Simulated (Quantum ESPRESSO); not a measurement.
## Cu2S under changes of volume

One of the cells (14.269 Å³/atom); the others are scaled copies at fixed shape and fractional positions:

```
Cu S
1.0
     0.00000    2.77648    2.77648
     2.77648    0.00000    2.77648
     2.77648    2.77648    0.00000
Cu S
2 1
Direct
  0.25000 0.25000 0.25000
  0.75000 0.75000 0.75000
  0.00000 0.00000 0.00000
```

The cell comes from a database or a generator and needn't be the stable form of this composition.

| Quantity | Value |
| --- | --- |
| Program | Quantum ESPRESSO 7.5 |
| Functional | PBE |
| Potentials or basis | SSSP 1.3 efficiency PBE |
| Cutoff | 748 eV |
| Density cutoff | 5987 eV |
| k mesh | 8 × 8 × 8 |
| Occupations | fermi-dirac, width 0.05 eV |
| Spin | no spin polarisation |

| volume (Å³/atom) | energy over the lowest point (meV/atom) | pressure (GPa) |
| --- | --- | --- |
| 13.413 | ? | ? |
| 13.698 | 13.00 | 5.7 |
| 13.984 | 4.62 | 3.2 |
| 14.269 | 0.47 | 1.0 |
| 14.554 | 0.00 | -1.0 |
| 14.840 | 2.89 | -2.7 |
| 15.125 | 8.68 | -4.3 |

What does the run at 13.413 Å³/atom give?

Energy over the lowest point 26.05 meV/atom; pressure 8.5 GPa.

Worked out: A Birch-Murnaghan fit of order 3 (a polynomial in V^(-2/3)) to the other rows has its minimum at 14.45 Å³/atom with B0 = V·E''(V) = 98 GPa and B' = 5.0. It gives 26.06 meV/atom at 13.413 Å³/atom, against the run's 26.05, and -dE/dV = 8.8 GPa, against 8.5.

Energies are extrapolated to zero smearing.

Caveats: the run has no spin polarisation.

Time and hardware: 7 timed runs behind this (PBE single point; inputs of 3 atoms) took 36 to 39 s of wall time each (median 38 s), on one thread of Arm Neoverse V1. Launch command: `OMP_NUM_THREADS=1 pw.x -in pw.in > pw.out`. The hosts were shared with other jobs.
